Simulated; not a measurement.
**CdTe (F-43m), random displacements**

Computed with DFT r2SCAN, scalar-relativistic, plane waves, PAW. The runs took a 500 eV cutoff, a Γ-centred 4×4×4 mesh and Gaussian smearing (0.05 eV). Spin–orbit coupling is left out, which matters for the heavy elements here. No spin polarisation. Energies are free energies at this smearing, counted from the undisturbed cell; pressure is positive in compression.

Reference structure (as given, not relaxed at this level):

```
Cd Te
1.0
     6.41000    0.00000    0.00000
     0.00000   -6.41000    0.00000
     0.00000    0.00000   -6.41000
Cd Te
4 4
Cartesian
  0.0000 -3.2050 -3.2050
  3.2050 0.0000 -3.2050
  3.2050 -3.2050 0.0000
  0.0000 0.0000 0.0000
  4.8075 -4.8075 -4.8075
  1.6025 -1.6025 -4.8075
  1.6025 -4.8075 -1.6025
  4.8075 -1.6025 -1.6025
```

The atoms are displaced (Å, in the unstrained cell):

| atom | ux | uy | uz |
| --- | --- | --- | --- |
| Cd1 | 0.011 | -0.004 | 0.041 |
| Cd2 | 0.007 | 0.019 | -0.004 |
| Cd3 | -0.021 | 0.020 | -0.046 |
| Cd4 | 0.000 | -0.011 | -0.007 |
| Te5 | -0.019 | -0.019 | 0.042 |
| Te6 | 0.006 | -0.009 | 0.000 |
| Te7 | 0.044 | -0.017 | -0.026 |
| Te8 | -0.028 | 0.021 | 0.001 |

Strain (Voigt, engineering shear): (0.0674, 0.0061, 0.0239, 0.0504, -0.1362, -0.1072).

Question: What are the energy change, the stress and the forces?

Answer: ΔE = 82.2 meV/atom; stress (xx, yy, zz, yz, xz, xy; compression positive) (0.23, 0.91, 0.75, -0.51, 3.71, 3.07) GPa; gap on the mesh 0.91 eV.
```
atom Fx (eV/Å) Fy Fz
 Cd1       0.07   0.47   0.19
 Cd2      -0.05   0.44   0.34
 Cd3       0.32   0.46   0.71
 Cd4       0.24   0.56   0.42
 Te5      -0.01  -0.15  -0.63
 Te6      -0.21  -0.51  -0.34
 Te7      -0.40  -0.66  -0.32
 Te8       0.03  -0.61  -0.37
```

Cost: 1 run of about 4.4 core-minutes, on Intel Xeon Processor @ 2.50GHz (Skylake/Cascade Lake) (shared hosts).